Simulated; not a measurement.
## YAu: enthalpy against pressure

YAu, Pm-3m, a = 3.604 Å. The structure is a COD entry; whether it is the stable form wasn't checked. The program: PBE, PAW, 420 eV, Γ-centred 12×12×12 mesh on 2 atoms, Gaussian smearing 0.10 eV; no spin polarisation. Cell and atoms are relaxed at each pressure, and no other structure is tried, so the rows at high pressure may lie past a change of phase. y is the enthalpy over the state at zero pressure; there V0 = 23.415 Å³/atom. The pressures are the targets, met within 0.03 GPa.

```
P (GPa) y (eV/atom)
   -3.0      -0.4465
    0.0       0.0000
    3.0       0.4313
    8.0       1.1225
   15.0            ?
   30.0       3.8849
   60.0       7.1995
```

**Question.** Fit y = c1 P + c2 P² + c3 P³ to the other rows, say what c1 and c2 mean, and predict the missing value.

**Answer.** Least squares on the rows shown. y = 0.14559 P − 0.00064740 P² + 3.6783×10⁻⁶ P³. Since dH/dP = V, c1 is V0: 0.14559 eV/GPa × 160.2 = 23.324 Å³ against 23.415; c2 = −V0/(2B0) gives B0 = 112 GPa, where a Birch–Murnaghan fit to the volumes of the same runs (not shown) gives 87 GPa: a cubic over this range folds the higher terms into c2. Above P = −c2/(3 c3) = 59 GPa the cubic's slope, the volume, would rise with pressure, so the form fails there. At P = 15.0 the fit asked for gives 2.0506 eV/atom. The run gave 2.0441 eV/atom, so the fit is 0.0065 eV/atom too high, 0.085 % of the span of the series, against an rms of 0.0021 eV/atom on the fitted rows. With a term in P⁴ added, a fit to the same known rows predicts 2.0419 eV/atom, so most of the miss is curvature that the known rows already hold.

The mesh isn't the same in all rows (12×12×12, 14×14×14). Spin–orbit coupling is left out, which can shift energies with elements as heavy as these.

Time and hardware: 7 of the runs behind this (inputs of 2 atoms) took 13 to 49 s of wall time each (median 14 s), on one thread of Intel Xeon at 2.5 GHz (Skylake/Cascade Lake), where recorded. Among them: PBE cell relaxation, 49 s. Launch command of the longest: `dft run input.yaml --threads 1 --pin off --max-ram 2560MiB --backend cpu --events-out ev --progress --plain --runs-dir out`. Some hosts were shared, and the program was a development build.
